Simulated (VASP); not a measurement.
Crystal: CuF2.

```
Cu F
1.0
     3.29142    0.00000    0.00000
     0.00000    4.52332    0.00000
    -2.69049    0.00000    4.57354
Cu F
2 4
Direct
  0.50000 0.50000 0.50000
  0.50000 0.00000 0.00000
  0.76243 0.20079 0.79311
  0.23757 0.70079 0.70689
  0.76243 0.29921 0.29311
  0.23757 0.79921 0.20689
```

The cell is a database's computed one.

- Program: VASP 6.6.1
- Task: relaxation of cell and atoms
- Functional: LDA
- Potentials or basis: VASP PAW LDA potentials, release 64 (Cu, F)
- Cutoff: 600 eV
- k mesh: 12 × 8 × 8
- Occupations: gaussian, width 0.1 eV
- Spin: no spin polarisation

At the start: pressure -6.5 GPa; volume 11.35 Å³/atom.

**Question.** How do energy, volume and symmetry change on relaxing?

**Answer.** Over 41 steps the energy falls by 20.5 meV/atom and the volume is 10.54 Å³/atom (-7.2 %); space group P2_1/c (No. 14, to 0.05 Å).

The path:
```
step  energy change (eV)  largest force (eV/Å)  pressure (GPa)  volume (Å³)
   1              0.0000                0.1883           -6.48        68.09
   3             -0.0782                0.0069            0.13        64.63
   5             -0.1039                0.0534            0.17        64.11
   7             -0.1103                0.0977            0.49        63.63
   9             -0.1135                0.0523           -0.82        64.11
  11             -0.1190                0.0530            0.07        63.53
  13             -0.1200                0.0363           -0.05        63.52
  15             -0.1206                0.0179            0.17        63.37
  17             -0.1210                0.0175            0.13        63.36
  19             -0.1221                0.0111           -0.12        63.37
  21             -0.1222                0.0058           -0.21        63.39
  23             -0.1223                0.0104            0.01        63.27
  25             -0.1224                0.0071            0.08        63.25
  27             -0.1224                0.0099            0.12        63.22
  29             -0.1225                0.0094           -0.06        63.29
  31             -0.1226                0.0081           -0.09        63.28
  33             -0.1226                0.0162           -0.10        63.27
  35             -0.1227                0.0150            0.04        63.21
  37             -0.1227                0.0144            0.09        63.17
  39             -0.1228                0.0056            0.01        63.20
  41             -0.1228                0.0020           -0.01        63.22
```

Final structure:
```cif
data_structure
_symmetry_space_group_name_H-M 'P 1'
_symmetry_Int_Tables_number 1
_cell_length_a 3.0582
_cell_length_b 4.5448
_cell_length_c 5.4410
_cell_angle_alpha 90.000
_cell_angle_beta 123.282
_cell_angle_gamma 90.000
_cell_volume 63.22
loop_
_atom_site_label
_atom_site_type_symbol
_atom_site_fract_x
_atom_site_fract_y
_atom_site_fract_z
_atom_site_occupancy
Cu1 Cu 0.50000 0.50000 0.50000 1
Cu2 Cu 0.50000 0.00000 0.00000 1
F1 F 0.78899 0.20459 0.79605 1
F2 F 0.21101 0.70459 0.70395 1
F3 F 0.78899 0.29541 0.29605 1
F4 F 0.21101 0.79541 0.20395 1
```

Caveat: the run has no spin polarisation.

The LDA cell relaxation behind this (6 atoms in its input) took 3 h (wall time) on one MPI rank of Intel Xeon Platinum 8488C (Sapphire Rapids). Launch command: `mpirun -np 1 vasp_std > vasp.out`. The host was shared, so the time is rough.
